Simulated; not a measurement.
## Could AgPt$_{3}$ exist in this structure?

Plane-wave DFT with scalar-relativistic PAW potentials. The crystal relaxes under PBE to Pm-3m with a = 4.000 Å, 15.99 Å³/atom. No spin polarisation.

```
Ag Pt
1.0
     3.99955    0.00000    0.00000
     0.00000    3.99955    0.00000
     0.00000    0.00000    3.99955
Ag Pt
1 3
Direct
  0.00000 0.00000 0.00000
  0.00000 0.50000 0.50000
  0.50000 0.00000 0.50000
  0.50000 0.50000 0.00000
```

Task: Test it against the elements, against displacements at the zone centre and against strain.

Result:
- Energy over the elements: 0.033 eV/atom (PBE, standard states in the same functional, gases uncorrected)
- Optical modes at Γ: all 9 real, 125 to 209 cm⁻¹ (LDA, no gap at this level, so no LO-TO term)
- Least eigenvalue of the elastic tensor: 96 GPa (LDA, smearing 0.15 eV on a cell relaxed with it; where the run has no gap this value hangs on mesh and smearing)

It fails: it lies above its elements. It is a local minimum against these distortions, so it could at most be metastable. The modes and the tensor belong to cells relaxed at their own level (14.98 Å³/atom for the tensor), not to the cell shown; modes and shear constants soften as a cell grows, so the larger cell shown may fail a test that the smaller one passes.

Spin-orbit coupling is left out, which matters for the bands of heavy elements.

Cost: 3 runs of about 16 core-minutes in all, on Arm Neoverse V1, Intel Xeon Platinum 8259CL (Skylake/Cascade Lake) (shared hosts).